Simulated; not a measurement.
Method: DFT PBE, scalar-relativistic, plane waves, PAW. Settings: cutoff 420 eV, Γ-centred meshes spaced at most about 0.3 Å⁻¹ (2π included), Gaussian smearing. No spin polarisation.

These are static total energies at zero pressure.

Compare these two cells of RbCl, each relaxed at this level.

A.

Space group P6_3/mmc (No. 194). a = 4.615 Å, b = 4.615 Å, c = 8.129 Å, α = 90.00°, β = 90.00°, γ = 120.00°
```csv
atom,site,symmetry,x,y,z
Rb,2c,-6m2,0.3333,0.6667,0.2500
Cl,2a,-3m.,0.0000,0.0000,0.0000
```

B.

Space group Fm-3m (No. 225). a = 6.698 Å, b = 6.698 Å, c = 6.698 Å, α = 90.00°, β = 90.00°, γ = 90.00°
| atom | site | symmetry | x | y | z |
| --- | --- | --- | --- | --- | --- |
| Rb | 4a | m-3m | 0.0000 | 0.0000 | 0.0000 |
| Cl | 4b | m-3m | 0.5000 | 0.0000 | 0.0000 |

**Question.** Which is lower in energy, and by how much?

**Answer.** B is lower, by 28 meV/atom. A has the anti-nickel arsenide type, space group P6_3/mmc (No. 194), 37.5 Å³/atom and a gap of 4.48 eV on its mesh; B has the rock salt type, space group Fm-3m (No. 225), 37.6 Å³/atom and a gap of 4.84 eV. In A, around Rb lie 6 Cl at 3.35 Å; around Cl lie 6 Rb at 3.35 Å. In B, Rb has 6 Cl at 3.35 Å; Cl is surrounded by 6 Rb at 3.35 Å. Origin: A, invented; B, reached from a cell as deposited in COD, among other starts. Shaken at random and relaxed again, A came back. Checks on A: no imaginary mode on a 2×2×1 q mesh.

Kohn–Sham gaps at this level usually fall short of measured ones.
